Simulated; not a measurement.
**Li₃In₂P₃O₁₂, one structure, two calculations**

Cell: a Materials Project structure (computed, not necessarily an observed phase), atoms as given.

Space group R-3:H (No. 148); a = 8.5104, c = 23.2300 Å, γ = 120.00°.

```csv
site,Wyckoff,site symmetry,x,y,z
Li,18f,1,0.3521,0.3078,0.3802
In7,6c,3.,0.0000,0.0000,0.6543
In9,6c,3.,0.0000,0.0000,0.1460
P,18f,1,0.9644,0.6302,0.5844
O17,18f,1,0.8278,0.2676,0.4212
O21,18f,1,0.3391,0.8732,0.4699
O27,18f,1,0.9017,0.7444,0.3014
O33,18f,1,0.1381,0.8976,0.3964
```

One atom of each set is listed; the run and its k-mesh use a cell of 40 atoms with edges of 9.17, 9.17, 9.17 Å.

First run. The numbers come from a DFT calculation (PBE, plane waves and PAW, scalar-relativistic, 420 eV cutoff, Γ-centred 3×3×3 k-points, Fermi–Dirac smearing 0.02 eV).

```csv
site,V_zz (10²¹ V/m²),η
Li,0.15,1.00
In7,4.46,0.00
In9,-2.38,0.00
P,1.99,0.91
O17,9.15,0.62
O21,10.78,0.09
O27,8.63,0.44
O33,9.89,0.45
```

Second run. The same atoms and settings, except that the functional is r2SCAN and the cutoff is 500 eV.

(1) What does the second run give?

Answers

(1) 

```csv
site,V_zz,η,change of V_zz
Li,0.15,0.98,0.00
In7,4.43,0.00,-0.03
In9,-2.28,0.00,+0.10
P,2.18,0.91,+0.19
O17,9.24,0.61,+0.09
O21,10.71,0.10,-0.07
O27,8.72,0.42,+0.09
O33,9.94,0.43,+0.05
```

The largest change of V_zz is on P, from 1.99 to 2.18. In per cent, |V_zz| changes by -4 to -1 on In, +9 on P, -1 to +1 on O (all sites that start above 0.5).

Without spin–orbit coupling (the program notes it for In) the gradients can shift by some per cent, and by up to a factor of two, as the program warns. With these PAW files V_zz is typically within 2 to 3 % of all-electron values, but misses above 10 % occur on Li.
For the first run: At this cell the PBE pressure is 7 GPa, so with PBE the cell would grow if it were relaxed. The entry's cell may itself be off. The largest force is 0.8 eV/Å, so the atoms aren't at the calculated equilibrium and relaxing them would move these values.
For the second run: The largest force is 0.3 eV/Å, so the atoms aren't at the calculated equilibrium and relaxing them would move these values.

Of two timed runs behind this (inputs of 40 atoms), the shorter took 67 s of wall time and the longer 2.3 min, on one thread of Arm Neoverse V2. Launch command: `dft run input.yaml --threads 1 --pin off --max-ram 2560MiB --backend cpu --events-out ev --progress --plain --runs-dir out`. The hosts were shared, and the program was a development build.
